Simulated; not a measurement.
# Ni (Fm-3m): further runs

The runs below take Ni through single point, with PBEsol.

Program: an electronic-structure code. These are calculated values, not measurements. Logs are shortened: lines on timing, memory, paths and dates and some standing lists are left out, and cuts for length are marked.

## (1) Starting point

The structure is cubic, space group Fm-3m (No. 225). The conventional cell has a = 3.475 Å, b = 3.475 Å, c = 3.475 Å, α = 90.00°, β = 90.00°, γ = 90.00°. Ni (site symmetry m-3m) has 12 Ni at 2.46 Å as nearest neighbours.

## (2) Single point, PBEsol

Input file input.yaml:

```yaml
crystal:
  lattice:
    - [0.0, 1.737572933, 1.737572933]
    - [1.737572933, 0.0, 1.737572933]
    - [1.737572933, 1.737572933, 0.0]
  atoms:
    - { symbol: Ni, position: [0.0, 0.0, 0.0] }
hamiltonian:
  xc: pbesol
  pseudopotentials: { kind: paw }
kpoints:
  mp_grid: { grid: [13, 13, 13] }
scf:
  occupations: { method: fermi_dirac, width: 0.05 }
output:
  forces: true
  stress: true
  eigenvalues: true
```

Potentials or basis: built-in PAW.

Launch:

```
dft run input.yaml --threads 2 --pin off --max-ram 5632MiB --backend cpu --events-out ev --progress --plain --runs-dir out
```

The log of the run:

```text
Warning: RAYON_NUM_THREADS=2 ignored (pool sized by the plan → 2); use --threads N
Engine: dft, x86_64-unknown-linux-gnu
Pseudopotentials: kind: paw
Pseudopotential: Ni, paw, valence charge 18, recommended cutoff 420 eV (normal), Ni.paw
Functional definition: PBEsol
  exchange = pbesol_x
  correlation = pbesol_c
Crystal: 1 atoms, lattice volume = 10.492 Å³
Basis set: ecut = 420 eV, 181 PW (Γ), exchange–correlation on 36×36×36 points (8 copies of the dense FFT grid, shifted against one another)
Bands: 13, of which v1, the nominal top of the filled ones, is band 9 counted from 1 (8 counted from 0)
Symmetry: 48 space group operations
Space group: Fm-3m (ITA 225), of the structure as read, at distance tolerance 2.2e-5 Å
k-points: 84 of 2197
Non-local potential: Ni, projectors of the file, l = 0: 3, l = 1: 2, l = 2: 3, l = 3: 1
PAW form: soft (Blöchl's): semilocal exchange-correlation on the pseudo side does not see the compensation charge
PAW frozen core: Ni, regenerated for the run's functional, and the local potential with it (the file was generated under x = pbe(κ = 0.804, μ = 0.2195149727645171), c = pbe(β = 0.06672455060314922))
PAW one-centre angular grid: Ni, 590 points (default); XC on 64 Gauss nodes
Initial density: superposition of atomic densities (neutral atoms: chi_scale 0, normalization atom), corrected by the library's trained network
Initial wavefunctions: pseudopotential atomic-orbital guess
Functional: x = pbesol(κ = 0.804, μ = 0.12345679012345678), c = pbesol(β = 0.046)
SCF iter   1: F=—  HF=-5804.936270 eV  |F-HF|=—  |Δ(HF+E_count)|=         —  Δρ=2.50e-2  dr2=3.40e-2  ethr=1.77e-3  ⟨swp⟩=5.7  Hψ=5965  notcnv=0
preconditioner: auto → none  [metal: Δε(μ)=0.016 eV  Ē_g=14.564 eV  σ=0.050 eV  W_gap=0.08  n_scr=0 (ndim 8)  ℏωp=36.3 eV  f_vac=0.000  D(μ)=3.54/eV (n_scr^D=64)]
SCF iter   2: F=—  HF=-5804.929198 eV  |F-HF|=—  |Δ(HF+E_count)|=   7.07e-3  Δρ=3.68e-3  dr2=7.14e-4  ethr=1.89e-4  ⟨swp⟩=2.0  Hψ=2071  notcnv=0
SCF iter   3: F=—  HF=-5804.929193 eV  |F-HF|=—  |Δ(HF+E_count)|=   5.12e-6  Δρ=6.59e-4  dr2=1.86e-5  ethr=3.97e-6  ⟨swp⟩=2.0  Hψ=1457  notcnv=0
SCF iter   4: F=—  HF=-5804.929213 eV  |F-HF|=—  |Δ(HF+E_count)|=   1.94e-5  Δρ=3.67e-5  dr2=6.57e-8  ethr=1.03e-7  ⟨swp⟩=2.4  Hψ=1811  notcnv=0
iter 5 did not close the SCF: its close was put off for the readings that it lacked (scf_convergence_deferred on its scf_iter line)
SCF iter   5: F=-5804.929213 eV  HF=-5804.929213 eV  |F-HF|=5.13e-10  |Δ(HF+E_count)|=   5.75e-9  Δρ=4.61e-6  dr2=1.12e-9  ethr=3.65e-10  ⟨swp⟩=2.4  Hψ=1811  notcnv=0
SCF iter   6: F=-5804.929213 eV  HF=-5804.929213 eV  |F-HF|=0.00e0  |Δ(HF+E_count)|=  8.37e-11  Δρ=3.07e-7  dr2=5.31e-12  ethr=6.25e-12  ⟨swp⟩=1.9  Hψ=3338  notcnv=0
SCF 1 converged in 6 iterations: F = -5804.929213 eV  dr2 = 5.31e-12
SCF converged after 6 iterations
Free energy (F): -5804.929213 eV
Harris-Foulkes:  -5804.929213 eV  (|F-HF|=0.00e0)
Internal energy: -5804.901604 eV  (E = F + TS)
E sigma→0 (E₀):  -5804.915409 eV
Entropy (-TS):   -0.027608 eV (-27.608 meV/atom)
Fermi energy:    18.675107 eV
--- Per-component energies (eV) ---
  E_band       = -271.756103
  E_kinetic    = 283.224516
  E_local      = -3376.449818  (includes V_loc(G=0)·N_el)
  E_nonlocal   = 636.232737
  E_hartree    = 1408.804162
  E_xc         = -84.760120
  E_vxc        = -109.704597  (∫ρ·V_xc dr)
  E_paw        = -1594.495063  (= ΣΔE_a)
  E_vpaw       = -522.667619  (= ΣTr[D̂ρ^β])
  E_aug_tail   = 0.000521  (compensation charges beyond the density's cutoff)
  E_ewald      = -3077.655828
  E_core_change = 0.197289  (= ΣΔE_core)
  E_smearing   = -0.027608  (= −TS)
  E_closure    = 0.000000  (closes the sum)
  Σ components = -5804.929213   (vs F -5804.929213, Δ=0.00e0)
--- Forces (eV/Å), atoms counted from 1 ---
  atom   1  Ni    -0.00000000     0.00000000     0.00000000
  max |Σ_I F_I| component: 1.36e-31 eV/Å
--- Stress (GPa, compression-positive) ---
       -3.444716       0.000000       0.000000
        0.000000      -3.444716       0.000000
       -0.000000       0.000000      -3.444716
  P = ⅓ Tr σ = -3.4447 GPa (-34.447 kbar)
--- Band table (eV; the first three rows and the last of 84) ---
  k-point 0: bands = ["-84.1382", "-44.5309", "-44.5309", "-44.5309", "9.4042", "16.6807", "16.6807", "16.6807", "17.8739", "17.8739", "42.5246", "46.8220", "46.8220"]
  k-point 1: bands = ["-84.1359", "-44.5459", "-44.5331", "-44.5331", "9.6420", "16.6128", "16.7358", "16.7358", "17.8505", "17.8505", "41.7539", "44.5082", "46.2991"]
  k-point 2: bands = ["-84.1294", "-44.5871", "-44.5389", "-44.5389", "10.3345", "16.4446", "16.8560", "16.8560", "17.8244", "17.8244", "38.4695", "43.4715", "45.4825"]
  k-point 83: bands = ["-84.0844", "-44.7115", "-44.6902", "-44.6253", "15.0642", "15.7365", "16.0579", "17.8027", "18.8028", "25.4410", "27.4879", "29.6258", "30.7019"]
```

Run time: 1.3 s. Hardware: 2 threads of AMD EPYC 7R43 (Zen 3), shared host; peak memory 0.32 GiB.

Results:

| Item | Value |
| --- | --- |
| Free energy | -5804.9292 eV |
| Pressure | -3.4 GPa |
| Band gap on the k mesh | none (metal or under the smearing width) |

Caveat: the run has no spin polarisation; the PAW data sets come from PBE, with cores solved anew for the run's functional, which leaves a small shift of forces and pressure.

## (3) Single point, PBEsol, collinear spin, ferromagnetic start

input.yaml: that of step 2 with these lines changed.

```diff
@@ -6,3 +6,3 @@
   atoms:
-    - { symbol: Ni, position: [0.0, 0.0, 0.0] }
+    - { symbol: Ni, position: [0.0, 0.0, 0.0], spin: 1.0 }
 hamiltonian:
@@ -10,2 +10,4 @@
   pseudopotentials: { kind: paw }
+magnetization:
+  spin_polarized: true
 kpoints:
```

Potentials or basis: built-in PAW.

Launch:

```
dft run input.yaml --threads 2 --pin off --max-ram 5632MiB --backend cpu --events-out ev --progress --plain --runs-dir out
```

Wall time 2.8 s (2 threads of AMD EPYC 7R43 (Zen 3), shared host); peak memory 0.33 GiB.

The run converged. Its results:

```yaml
Free_energy: -5804.9822 eV
Pressure: -2.4 GPa
Band_gap_on_the_k_mesh: none (metal or under the smearing width)
Net_moment: 0.63 μB per cell
Absolute_moment: 0.71 μB per cell
Site_moments: Ni +0.66 μB
```

Levels at points of the mesh, in eV from the Fermi level:
Spin up:
```
           k point  band 6  band 7  band 8  band 9  band 10  band 11  band 12  band 13
(0.00, 0.00, 0.00)   -2.55   -2.55   -2.55   -1.31    -1.31    23.73    27.98    27.98
```
Spin down:
```tsv
k point	band 5	band 6	band 7	band 8	band 9	band 10	band 11	band 12	band 13	band 14
(0.00, 0.00, 0.00)	-9.44	-1.82	-1.82	-1.82	-0.69	-0.69	23.63	27.98	27.98	27.98
```

Caveat: the PAW data sets come from PBE, with cores solved anew for the run's functional, which leaves a small shift of forces and pressure.

## (4) Single point, PBEsol, collinear spin, random start

input.yaml: that of step 3 with these lines changed.

```diff
@@ -6,3 +6,3 @@
   atoms:
-    - { symbol: Ni, position: [0.0, 0.0, 0.0], spin: 1.0 }
+    - { symbol: Ni, position: [0.0, 0.0, 0.0], spin: 0.83 }
 hamiltonian:
```

Potentials or basis: built-in PAW.

Launch:

```
dft run input.yaml --threads 2 --pin off --max-ram 5632MiB --backend cpu --events-out ev --progress --plain --runs-dir out
```

The log of the run:

```text
Warning: RAYON_NUM_THREADS=2 ignored (pool sized by the plan → 2); use --threads N
Engine: dft, x86_64-unknown-linux-gnu
Pseudopotentials: kind: paw
Pseudopotential: Ni, paw, valence charge 18, recommended cutoff 420 eV (normal), Ni.paw
Functional definition: PBEsol
  exchange = pbesol_x
  correlation = pbesol_c
Crystal: 1 atoms, lattice volume = 10.492 Å³
Basis set: ecut = 420 eV, 181 PW (Γ), exchange–correlation on 36×36×36 points (8 copies of the dense FFT grid, shifted against one another)
Bands: 14, of which v1, the nominal top of the filled ones, is band 9 counted from 1 (8 counted from 0)
Symmetry: 48 space group operations
Space group: Fm-3m (ITA 225), of the structure as read, at distance tolerance 2.2e-5 Å
Magnetic group: BNS 225.116 (UNI 1618), of the structure as read, at distance tolerance 2.2e-5 Å
k-points: 84 of 2197
Non-local potential: Ni, projectors of the file, l = 0: 3, l = 1: 2, l = 2: 3, l = 3: 1
PAW form: soft (Blöchl's): semilocal exchange-correlation on the pseudo side does not see the compensation charge
PAW frozen core: Ni, regenerated for the run's functional, and the local potential with it (the file was generated under x = pbe(κ = 0.804, μ = 0.2195149727645171), c = pbe(β = 0.06672455060314922))
PAW one-centre angular grid: Ni, 590 points (default); XC on 64 Gauss nodes
Initial density: superposition of atomic densities (chi_scale 0.1, normalization cell)
Starting moments: Σ|m| = 0.83 μB on 1 of 1 site
Initial wavefunctions: pseudopotential atomic-orbital guess
Functional: x = pbesol(κ = 0.804, μ = 0.12345679012345678), c = pbesol(β = 0.046)
SCF iter   1: F=—  HF=-5804.392005 eV  |F-HF|=—  |Δ(HF+E_count)|=         —  Δρ=9.42e-2 (↑4.31e-2 ↓9.42e-2)  dr2=1.16e0  dr2_m=6.38e-2  M=0.830 μB ∫|m|=0.885 μB  β_m=0.30  ethr=3.10e-3  ⟨swp⟩=5.7  Hψ=12353  notcnv=0
Mixer restart at iter 1: flushing history
preconditioner: auto → none  [metal: Δε(μ)=0.004 eV  Ē_g=16.223 eV  σ=0.050 eV  W_gap=0.02  n_scr=0 (ndim 8)  ℏωp=36.3 eV  f_vac=0.000  D(μ)=1.92/eV (n_scr^D=26)]
SCF iter   2: F=—  HF=-5804.053054 eV  |F-HF|=—  |Δ(HF+E_count)|=   3.39e-1  Δρ=5.06e-2 (↑4.10e-2 ↓5.06e-2)  dr2=4.03e-1  dr2_m=8.58e-3  M=0.680 μB ∫|m|=0.739 μB  β_m=0.25  ethr=3.10e-3  ⟨swp⟩=2.8  Hψ=5687  notcnv=0  defer=53
SCF iter   3: F=—  HF=-5804.239928 eV  |F-HF|=—  |Δ(HF+E_count)|=   1.87e-1  Δρ=1.84e-2 (↑1.23e-2 ↓1.84e-2)  dr2=2.80e-2  dr2_m=5.04e-3  M=0.686 μB ∫|m|=0.748 μB  β_m=0.50  ethr=2.24e-3  ⟨swp⟩=2.5  Hψ=4084  notcnv=0  defer=53
SCF iter   4: F=—  HF=-5804.781548 eV  |F-HF|=—  |Δ(HF+E_count)|=   5.42e-1  Δρ=2.24e-2 (↑1.48e-2 ↓2.24e-2)  dr2=7.78e-2  dr2_m=2.68e-3  M=0.652 μB ∫|m|=0.723 μB  β_m=0.50  ethr=1.56e-4  ⟨swp⟩=2.5  Hψ=4506  notcnv=0  defer=58
[... 7 lines left out ...]
SCF iter  12: F=—  HF=-5804.982181 eV  |F-HF|=—  |Δ(HF+E_count)|=   4.16e-8  Δρ=2.83e-6 (↑1.31e-6 ↓2.83e-6)  dr2=1.06e-9  dr2_m=5.72e-11  M=0.630 μB ∫|m|=0.707 μB  β_m=0.89  ethr=4.80e-10  ⟨swp⟩=2.3  Hψ=3144  notcnv=0  defer=63
SCF iter  13: F=-5804.982181 eV  HF=-5804.982181 eV  |F-HF|=8.55e-11  |Δ(HF+E_count)|=  2.18e-10  Δρ=7.89e-7 (↑5.43e-7 ↓7.89e-7)  dr2=1.06e-10  dr2_m=1.70e-12  M=0.630 μB ∫|m|=0.707 μB  ethr=5.90e-12  ⟨swp⟩=2.9  Hψ=7696  notcnv=0
SCF 1 converged in 13 iterations: F = -5804.982181 eV  dr2 = 1.06e-10
SCF converged after 13 iterations
Magnetization: 0.6300 μB (9.3150 up, 8.6850 down)
Absolute magnetization: 0.7076 μB (∫|ρ↑−ρ↓|, with the PAW one-centre terms)
Spin contamination: 0.0056 ħ² per cell (⟨S²⟩ above its minimum at these occupations)
Per-site moments (μB) at R_I (Å): [(0.6634723427676068, 1.0136359230776613)]
Free energy (F): -5804.982181 eV
Harris-Foulkes:  -5804.982181 eV  (|F-HF|=8.55e-11)
Internal energy: -5804.969305 eV  (E = F + TS)
E sigma→0 (E₀):  -5804.975743 eV
Entropy (-TS):   -0.012876 eV (-12.876 meV/atom)
Fermi energy:    18.844786 eV
--- Per-component energies (eV) ---
  E_band       = -272.396785
  E_kinetic    = 282.989511
  E_local      = -3375.300082  (includes V_loc(G=0)·N_el)
  E_nonlocal   = 635.882425
  E_hartree    = 1407.903335
  E_xc         = -84.787261
  E_vxc        = -109.739635  (∫ρ·V_xc dr)
  E_paw        = -1594.199214  (= ΣΔE_a)
  E_vpaw       = -522.035412  (= ΣTr[D̂ρ^β])
  E_aug_tail   = 0.000520  (compensation charges beyond the density's cutoff)
  E_ewald      = -3077.655828
  E_core_change = 0.197289  (= ΣΔE_core)
  E_smearing   = -0.012876  (= −TS)
  E_closure    = -0.000000  (closes the sum)
  Σ components = -5804.982181   (vs F -5804.982181, Δ=0.00e0)
--- Forces (eV/Å), atoms counted from 1 ---
  atom   1  Ni    -0.00000000     0.00000000    -0.00000000
  max |Σ_I F_I| component: 1.03e-31 eV/Å
--- Stress (GPa, compression-positive) ---
       -2.389385       0.000000       0.000000
       -0.000000      -2.389385       0.000000
       -0.000000      -0.000000      -2.389385
  P = ⅓ Tr σ = -2.3894 GPa (-23.894 kbar)
--- Band table (eV; the first three rows and the last of 168) ---
  k-point 0 ↑: bands = ["-84.5822", "-44.9649", "-44.9649", "-44.9649", "9.4097", "16.2918", "16.2918", "16.2918", "17.5377", "17.5377", "42.5773", "46.8220", "46.8220", "46.8220"]
  k-point 1 ↑: bands = ["-84.5799", "-44.9796", "-44.9670", "-44.9670", "9.6472", "16.2280", "16.3459", "16.3459", "17.5151", "17.5151", "41.7626", "44.5140", "46.2738", "46.2738"]
  k-point 2 ↑: bands = ["-84.5735", "-45.0200", "-44.9728", "-44.9728", "10.3380", "16.0727", "16.4669", "16.4669", "17.4869", "17.4869", "38.4146", "43.5105", "45.4339", "45.4339"]
  k-point 83 ↓: bands = ["-83.7015", "-44.3398", "-44.3181", "-44.2522", "15.2464", "16.0098", "16.3277", "18.0750", "19.1963", "25.5556", "27.5858", "29.7153", "30.7725", "48.4542"]
```

Wall time 3 s (2 threads of AMD EPYC 7R43 (Zen 3), shared host); peak memory 0.34 GiB.

Results:

* Free energy: -5804.9822 eV
* Pressure: -2.4 GPa
* Band gap on the k mesh: none (metal or under the smearing width)
* Net moment: 0.63 μB per cell
* Absolute moment: 0.71 μB per cell
* Site moments: Ni +0.66 μB

Caveat: the PAW data sets come from PBE, with cores solved anew for the run's functional, which leaves a small shift of forces and pressure.

## (5) Single point, PBEsol, collinear spin, ferromagnetic start

input.yaml: that of step 4 with these lines changed.

```diff
@@ -6,3 +6,3 @@
   atoms:
-    - { symbol: Ni, position: [0.0, 0.0, 0.0], spin: 0.83 }
+    - { symbol: Ni, position: [0.0, 0.0, 0.0], spin: 2.5 }
 hamiltonian:
@@ -20 +20,5 @@
   eigenvalues: true
+  write_density: true
+  write_potential: true
+  elf: true
+  volumetric_format: npy
```

Potentials or basis: built-in PAW.

Launch:

```
dft run input.yaml --threads 2 --pin off --max-ram 5632MiB --backend cpu --events-out ev --progress --plain --runs-dir out
```

The log of the run:

```text
Warning: where an SCF of this run starts from atoms to list the orders of its open shells, Ni (site 0, from 0) starts with 2.00 μB on its 3d shell, in the place of the 2.50 μB that the deck gives it: its open shells can hold no more by Hund's first rule. To start from spheres of the given moment, type scf.initial_density.shell_occupations: []
Warning: RAYON_NUM_THREADS=2 ignored (pool sized by the plan → 2); use --threads N
Engine: dft, x86_64-unknown-linux-gnu
Pseudopotentials: kind: paw
Pseudopotential: Ni, paw, valence charge 18, recommended cutoff 420 eV (normal), Ni.paw
Functional definition: PBEsol
  exchange = pbesol_x
  correlation = pbesol_c
Crystal: 1 atoms, lattice volume = 10.492 Å³
Basis set: ecut = 420 eV, 181 PW (Γ), exchange–correlation on 36×36×36 points (8 copies of the dense FFT grid, shifted against one another)
Bands: 15, of which v1, the nominal top of the filled ones, is band 9 counted from 1 (8 counted from 0)
Symmetry: 48 space group operations
Space group: Fm-3m (ITA 225), of the structure as read, at distance tolerance 2.2e-5 Å
Magnetic group: BNS 225.116 (UNI 1618), of the structure as read, at distance tolerance 2.2e-5 Å
[... 45 lines left out ...]
  E_aug_tail   = 0.000520  (compensation charges beyond the density's cutoff)
  E_ewald      = -3077.655828
  E_core_change = 0.197289  (= ΣΔE_core)
  E_smearing   = -0.012876  (= −TS)
  E_closure    = 0.000000  (closes the sum)
  Σ components = -5804.982181   (vs F -5804.982181, Δ=0.00e0)
--- Forces (eV/Å), atoms counted from 1 ---
  atom   1  Ni    -0.00000000     0.00000000    -0.00000000
  max |Σ_I F_I| component: 1.68e-31 eV/Å
--- Stress (GPa, compression-positive) ---
       -2.389681       0.000000      -0.000000
        0.000000      -2.389681       0.000000
        0.000000       0.000000      -2.389681
  P = ⅓ Tr σ = -2.3897 GPa (-23.897 kbar)
--- Band table (eV; the first three rows and the last of 168) ---
  k-point 0 ↑: bands = ["-84.5822", "-44.9649", "-44.9649", "-44.9649", "9.4097", "16.2918", "16.2918", "16.2918", "17.5378", "17.5378", "42.5773", "46.8220", "46.8220", "46.8220", "49.4014"]
  k-point 1 ↑: bands = ["-84.5799", "-44.9796", "-44.9670", "-44.9670", "9.6472", "16.2281", "16.3459", "16.3459", "17.5151", "17.5151", "41.7626", "44.5140", "46.2738", "46.2738", "50.1929"]
  k-point 2 ↑: bands = ["-84.5735", "-45.0200", "-44.9728", "-44.9728", "10.3380", "16.0728", "16.4670", "16.4670", "17.4869", "17.4869", "38.4146", "43.5105", "45.4339", "45.4339", "50.8007"]
  k-point 83 ↓: bands = ["-83.7015", "-44.3397", "-44.3181", "-44.2522", "15.2465", "16.0099", "16.3277", "18.0751", "19.1963", "25.5556", "27.5858", "29.7153", "30.7725", "48.4542", "49.7969"]
```

Run time: 3.4 s. Hardware: 2 threads of AMD EPYC 7R43 (Zen 3), shared host; peak memory 0.33 GiB.

What came out:

| Property | Result |
| --- | --- |
| Free energy | -5804.9822 eV |
| Pressure | -2.4 GPa |
| Band gap on the k mesh | none (metal or under the smearing width) |
| Net moment | 0.63 μB per cell |
| Absolute moment | 0.71 μB per cell |
| Site moments | Ni +0.66 μB |

Levels at points of the mesh, in eV from the Fermi level:
Spin up:
```
           k point  band 5  band 6  band 7  band 8  band 9  band 10  band 11  band 12  band 13  band 14
(0.00, 0.00, 0.00)   -9.44   -2.55   -2.55   -2.55   -1.31    -1.31    23.73    27.98    27.98    27.98
```
Spin down:
```tsv
k point	band 5	band 6	band 7	band 8	band 9	band 10	band 11	band 12	band 13	band 14
(0.00, 0.00, 0.00)	-9.44	-1.82	-1.82	-1.82	-0.69	-0.69	23.63	27.98	27.98	27.98
```

Caveat: the PAW data sets come from PBE, with cores solved anew for the run's functional, which leaves a small shift of forces and pressure.

## (6) The runs side by side

| spin | gap on the mesh (eV) | pressure (GPa) | moment (μB) |
| --- | --- | --- | --- |
| off | none | -3.4 | - |
| collinear, ferromagnetic start | none | -2.4 | 0.63 |
| collinear, random start | none | -2.4 | 0.63 |

Alike in all rows: task single point; level PBEsol; potentials or basis built-in PAW; cell as given; k mesh 13 × 13 × 13; cutoff (eV) 420; smearing fermi-dirac 0.05 eV.

Every run on the cell as given and a fine mesh finds a metal.

Caveats: the PAW data sets come from PBE, with cores solved anew for the run's functional, which leaves a small shift of forces and pressure.

Absolute energies hang on the potentials; compare differences alone.
